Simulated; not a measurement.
HBr on a (001) slab of BN (P6_3/mmc (No. 194)), 2 planes, outer planes BN (top) and BN (bottom), 1 a cell of 49.0 Å², relaxed and still whole (its atoms last):

```xyz
38
Lattice="7.5193 0.0000 0.0000 -3.7597 6.5119 0.0000 0.0000 0.0000 21.3084" Properties=species:S:1:pos:R:3 pbc="T T T"
B     1.2532    0.7235    8.0000
B     0.0000    2.8942    8.0000
B    -1.2532    5.0648    8.0000
B     3.7597    0.7235    8.0000
B     2.5064    2.8942    8.0000
B     1.2532    5.0648    8.0000
B     6.2661    0.7235    8.0000
B     5.0129    2.8942    8.0000
B     3.7597    5.0648    8.0000
N     0.0000    1.4471    8.0000
N    -1.2532    3.6177    8.0000
N    -2.5064    5.7884    8.0000
N     2.5064    1.4471    8.0000
N     1.2532    3.6177    8.0000
N     0.0000    5.7884    8.0000
N     5.0129    1.4471    8.0000
N     3.7597    3.6177    8.0000
N     2.5064    5.7884    8.0000
B     0.0050    1.4466   11.3562
B    -1.2530    3.6151   11.3545
B    -2.5057    5.7848   11.3543
B     2.5069    1.4446   11.3521
B     1.2542    3.6143   11.3520
B     0.0000    5.7850   11.3522
B     5.0081    1.4468   11.3507
B     3.7593    3.6141   11.3508
B     2.5067    5.7792   11.3499
N     1.2536    0.7204   11.3533
N     0.0004    2.8910   11.3534
N    -1.2529    5.0616   11.3548
N     3.7598    0.7205   11.3465
N     2.5067    2.8909   11.3513
N     1.2536    5.0614   11.3462
N     6.2663    0.7203   11.3766
N     5.0130    2.8911   11.3491
N     3.7599    5.0614   11.3485
Br    5.8337    0.4405   14.9545
H     6.1187    0.6267   13.5523
```

The calculation used DFT PBE+D3(BJ), scalar-relativistic, plane waves, PAW. Cutoff 420 eV; k points 3×3×1 on the computed 38-atom cell (Γ-centred); Gaussian smearing, width 0.05 eV; no spin polarisation. The cell repeats along c with a dipole correction in the vacuum.

It binds with 0.21 eV a molecule against the clean slab and the free molecule (no zero-point or thermal terms); its shortest contact is H–N 2.18 Å. Take first-order desorption with no barrier to adsorption, no reaction on the face and an assumed prefactor of 10^13 s⁻¹.

(1) How long does a molecule stay at 400 K?

(2) Where does its peak lie in a desorption experiment heated at 2 K/s?

(3) Is this physisorption or chemisorption?

The clean reference is an ideal cut relaxed in this small cell. Real faces with dangling bonds reconstruct or are passivated, and a lower clean face would weaken the binding, shorten τ and lower T_p.

## Answers

(1) τ = ν⁻¹·exp(E/k_BT) with k_BT = 0.0345 eV: E/k_BT = 6.1, so τ ≈ 4×10^-11 s. At about one hit a site a second (10⁻⁶ mbar) the coverage is near τ × 1 s⁻¹, so a layer needs more than atmospheric pressure.

(2) The peak obeys E/(k_B·T_p²) = (ν/β)·exp(−E/k_BT_p). Solving gives T_p ≈ 81 K (E/k_BT_p = 30.2). An error of 0.1 eV in E moves it by about 38 K, and larger molecules have larger prefactors, which lowers it.

(3) The tightest contact, Br–B 3.82 Å, is 1.87 times the sum of covalent radii, and deformation and lateral interaction add up to +0.01 eV; about 0.02 e cross the plane between them. This is physisorption.

Wall time of the runs, where recorded: PBE+D3(BJ) cell relaxation (4 atoms), 2.4 s; PBE+D3(BJ) single point (3 runs, 2 to 38 atoms), 4.5 to 49 s each; PBE+D3(BJ) relaxation (5 runs, 2 to 38 atoms), 13 s to 18 min each. They ran on 4 threads of various Arm Neoverse and Intel Xeon processors. Launch command of the longest: `dft run input.yaml --threads 4 --pin off --max-ram 10240MiB --backend cpu --events-out ev --progress --plain --runs-dir out`. Each time covers all that its run computed. The hosts were shared, and the program was a development build.
